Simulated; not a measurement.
**Mg3Zn: what symmetry allows forces and stress to be**

```
Mg Zn
1.0
     0.08200    3.33643    3.30900
     3.33643    0.08200    3.30900
     3.39179    3.39179    0.02665
Mg Zn
3 1
Direct
  0.48799 0.48799 0.52789
  0.25873 0.25873 0.22680
  0.75805 0.75805 0.75882
  0.99523 0.99523 0.98648
```

Method: DFT PBE, scalar-relativistic, plane waves, PAW.

Plane waves to 420 eV, a k mesh through Γ of 10×10×10 on the computed 4-atom cell and Gaussian smearing (0.10 eV); no spin polarisation.

This distorted cell has space group Cm, with 2 operations.

Problem. Without a calculation: in which directions can each atom feel a force?

Solution. A force must be left unchanged by every operation that keeps its atom in place, so it lies in the space that those operations leave fixed. Atoms that the group maps onto each other feel forces of one size.
| atom | site symmetry | operations at the site | equivalent to atom | allowed force (Cartesian) |
| --- | --- | --- | --- | --- |
| Mg1 | m | 2 | 1 | in the plane normal to (-0.71, 0.71, 0.00) |
| Mg2 | m | 2 | 2 | in the plane normal to (-0.71, 0.71, 0.00) |
| Mg3 | m | 2 | 3 | in the plane normal to (-0.71, 0.71, 0.00) |
| Zn4 | m | 2 | 4 | in the plane normal to (-0.71, 0.71, 0.00) |

That leaves 8 independent force components of 12, tied by 2 conditions that the forces sum to zero, so 6 remain. A relaxation in this cell that keeps the symmetry moves the atoms in these directions alone.

Problem. And the stress tensor?

Solution. It must be invariant under the point group, which leaves 4 independent components: xx = yy, yz = xz.

Problem. Do the computed values obey this?

Solution. Yes. Forces (eV/Å):
```
Mg1 -0.285 -0.285  0.676
Mg2  0.367  0.367 -0.395
Mg3 -0.248 -0.248 -0.559
Zn4  0.166  0.166  0.278
```

Stress (GPa, compression positive, xx yy zz yz xz xy): 6.10 6.10 5.61 -0.99 -0.99 -1.59. The program imposes the same operations on density, forces and stress, so this confirms the analysis and is no independent test of the calculation.

Time and hardware: the PBE single point behind this (4 atoms in its input) needed 51 s of wall time on one thread (processor not recorded). The program was a development build.
